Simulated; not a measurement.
This Cu2O structure is the end of a relaxation. The cell was found from a structure generator's guess, not taken from experiment.

Level of theory: DFT PBE, scalar-relativistic, plane waves, PAW. Cutoff 420 eV, Γ-centred mesh, Gaussian smearing, no spin polarisation.

```cif
data_structure
_symmetry_space_group_name_H-M 'P 1'
_symmetry_Int_Tables_number 1
_cell_length_a 3.8030
_cell_length_b 3.8030
_cell_length_c 3.8030
_cell_angle_alpha 137.030
_cell_angle_beta 107.983
_cell_angle_gamma 87.682
_cell_volume 34.17
loop_
_atom_site_label
_atom_site_type_symbol
_atom_site_fract_x
_atom_site_fract_y
_atom_site_fract_z
_atom_site_occupancy
Cu1 Cu 0.27388 0.77388 0.50000 1
Cu2 Cu 0.72612 0.22612 0.50000 1
O1 O 0.00000 0.00000 0.00000 1
```

Formation energies are uncorrected and refer to the elements' standard structures at the same level (O₂ as a molecule).

Task: What space group does it have?

Result: Immm (No. 71). Conventional cell: a = 2.786 Å, b = 4.472 Å, c = 5.486 Å. Cu has 2 O at 2.05 Å, 1 Cu at 2.48 Å, 2 O at 2.56 Å and 6 Cu at 2.65–2.79 Å; O is surrounded by 4 Cu at 2.05 Å.

Task: What is its formation energy per atom?

Result: +0.08 eV/atom. The separate elements lie lower, so it is unstable against them.

Task: Is it a metal?

Result: Yes, bands cross the Fermi level on the 20×20×20 mesh.

The last run used a 20×20×20 mesh for its 3-atom cell and Gaussian smearing of 0.10 eV. No Hubbard U is applied to the 3d shell of Cu. A structure relaxed within its symmetry needn't be a true minimum. Another cell of Cu2O relaxed alike, in Pn-3m (a cell as deposited in COD), lies 0.47 eV/atom lower, so this cell isn't the stable form at this level.

Wall times, where recorded: PBE single point (3 atoms), 11 s; PBE cell relaxation (3 runs, 3 to 6 atoms), 59 s to 5.8 min each. They ran on one thread of Arm Neoverse V2. Launch command: `dft run input.yaml --threads 1 --pin off --max-ram 2560MiB --backend cpu --events-out ev --progress --plain --runs-dir out`. The times give a sense of scale, and aren't a controlled comparison. The hosts were shared, so the times are rough. The program was a development build.
